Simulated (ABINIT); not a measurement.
SbS, 4 atoms in the cell. The cell holds a slab with vacuum, 4 atoms: a = 3.869 Å, b = 5.008 Å, c = 10.362 Å, α = 83.91°, β = 87.94°, γ = 89.42°. 

```yaml
Program: ABINIT 10.8.3 (patched build)
Task: band structure
Functional: PBE
Potentials_or_basis: JTH PAW PBE v2.0
Cutoff: 544 eV
k_mesh: 7 × 6 × 3
Occupations: fermi-dirac, width 0.05 eV
Spin: no spin polarisation
Fine-grid_cutoff: 1088.46 eV
```

Potentials or basis: JTH PAW PBE v2.0.

Run with:

```bash
$ mpirun --bind-to none -np 4 abinit run.abi > log 2>&1
```

Hardware: 4 MPI ranks on Arm Neoverse N1, on a shared host.

Problem. How long does it take, and how much memory?

Solution. It took 4 min on 4 MPI ranks on Arm Neoverse N1, with other jobs on the host, peak memory 0.84 GiB a rank. Counts: scf iterations 20, mpi ranks 4, k points 64, bands 26, plane waves 5780.
